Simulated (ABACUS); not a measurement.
Runs of ABACUS 3.10.1 on I. Symmetry: Fmmm, No. 69, orthorhombic system. Conventional cell: a = 4.384 Å, b = 4.731 Å, c = 7.820 Å, α = 90.00°, β = 90.00°, γ = 90.00°. Around I (site symmetry mmm) lie 4 I at 3.23 Å. 

```csv
level,pressure (GPa),relaxed volume (Å³/atom)
LDA,0.0,36.84
PBEsol,0.0,38.78
PW91,0.0,46.38
RPBE,0.0,(a)
```

Alike in all rows: task relaxation of cell and atoms; potentials or basis PseudoDojo NC SR 0.4.1 PBE standard, DZP LCAO (the cutoffs set its grid); no spin polarisation; cell relaxed; k mesh 6 × 6 × 6; cutoff (eV) 1361; smearing fermi-dirac 0.05 eV.

Task: Estimate the missing entries.

Result: (a) 56.63.

Caveats: the atomic orbitals were generated for these runs and aren't a published set; the potentials were made for another functional, which shifts forces and pressure; the basis of atomic orbitals isn't converged, which shifts pressures, moduli and gaps; the volume moved by over 15 % (some runs).

Runs at the PBE level aren't shown here.

Wall times: PBEsol cell relaxation, 20 s; RPBE cell relaxation, 22 s; LDA cell relaxation, 25 s; PW91 cell relaxation, 62 s. They ran on 4 MPI ranks of Intel Xeon Platinum 8375C (Ice Lake). This isn't a like-for-like benchmark. The hosts were shared, so the times are rough.
